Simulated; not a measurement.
**Phonon-limited resistivity of CdAu, calculated with an electronic-structure code**

Space group P-6m2 (No. 187), 2 atoms in the cell of the first input below: a = 3.040 Å, b = 3.040 Å, c = 4.570 Å, α = 90.00°, β = 90.00°, γ = 120.00°.

The structure comes from the Materials Project database of computed cells (whether it is a measured phase wasn't checked), relaxed without spin–orbit coupling to zero pressure (pressure 0.0 GPa with this functional, without spin–orbit coupling). Functional: PBEsol.

Input:

```yaml
crystal:
  lattice:
    - [3.0399729318, 0.0, 0.0]
    - [-1.5199864659, 2.6326937857, 0.0]
    - [0.0, 0.0, 4.570008591]
  atoms:
    - { symbol: Au, position: [0.3333333333, 0.6666666667, 0.5] }
    - { symbol: Cd, position: [0.0, 0.0, 0.0] }
basis:
  ecutwfc: 420
  ecutrho_ratio: 4
kpoints:
  mp_grid: { grid: [12, 12, 8] }
hamiltonian:
  xc: pbesol
scf:
  occupations: { method: methfessel_paxton, width: 0.2 }
output: {}
phonons:
  supercell: [2, 2, 2]
  qpath:
    path:
      - [[0.0, 0.0, 0.0], [0.5, 0.0, 0.0], [0.33333333, 0.33333333, 0.0], [0.0, 0.0, 0.0], [0.0, 0.0, 0.5], [0.5, 0.0, 0.5], [0.33333333, 0.33333333, 0.5], [0.0, 0.0, 0.5]]
      - [[0.5, 0.0, 0.5], [0.5, 0.0, 0.0]]
      - [[0.33333333, 0.33333333, 0.5], [0.33333333, 0.33333333, 0.0]]
    npoints: 6
  electrical_resistivity: { mesh: [24, 24, 16], temperatures: [50, 100, 200, 300, 500] }
  superconductivity: { mesh: [24, 24, 16], eliashberg_equations: false }
```

```bash
dft run input.yaml --threads 8 --pin off --max-ram 15360MiB --backend cpu --events-out ev --progress --plain --runs-dir out
```

Time: 2.8 min on 8 threads of Arm Neoverse V1, with other jobs on the host, peak memory 4.6 GiB.

λ_tr,xx from the finest mesh down: 0.431, 0.389, 0.309. The next coarser mesh moves the resistivity at 300 K by 5 % along the axis that moves most.

The run gives λ_tr,xx = 0.431 and a Drude plasma energy ħω_p,xx = 8.01 eV.

Task: Estimate the resistivity along x at 300 K from the high-temperature formula.

Result: ħ/τ = 2π λ_tr k_B T = 0.0700 eV and ρ = 1/(ε0 ω_p² τ) = 8.11 μΩ cm. The Boltzmann solution gives 8.02 μΩ cm, so the estimate is 1 % high, which is less than the mesh moves the solution along x.

```csv
T (K),ρ_xx (μΩ cm),ρ_zz (μΩ cm),"formula, xx","R_H, field along x (10⁻¹¹ m³/C)","R_H, field along z (10⁻¹¹ m³/C)"
50,0.97,0.60,1.35,-5.58,-3.18
100,2.46,1.56,2.70,-5.64,-3.67
200,5.27,3.38,5.41,-5.69,-3.85
300,8.02,5.15,8.11,-5.68,-3.84
500,13.46,8.63,13.52,-5.64,-3.75
```

R_H depends on the direction of the field. At 300 K the next coarser mesh moves R_H by up to 4 %.

At 50 K the solution is 0.72 times the linear formula, and at 500 K 1.00 times. The formula is meant for temperatures above the phonon energies and for bands that vary little within k_B T.

Caveats: melting below the highest temperature wasn't checked; no spin-orbit coupling, which matters for these elements; not converged in the fine mesh; small supercell, couplings not converged in it.

The resistivity approaches linear growth with temperature because the phonon modes become classically populated, each with an occupation proportional to temperature. At 50 K the higher-energy modes are partly frozen out, so the solution falls well below the linear formula.

Conduction is easier along z at every temperature, and the ratio of the two resistivities hardly changes. This suggests an anisotropy set by the Fermi surface and the electron–phonon coupling rather than by the freezing-out of particular modes; the xx quantities alone can't separate Fermi velocity from scattering strength.

The negative Hall coefficients indicate predominantly electron-like orbits, but their dependence on field direction rules out a simple free-electron reading as a carrier density. Fermi-surface curvature and anisotropic scattering both enter.

Equiatomic AuCd is known for a cubic CsCl-type phase and its martensites, so these values for a hexagonal cell shouldn't be carried over to the familiar shape-memory alloy.
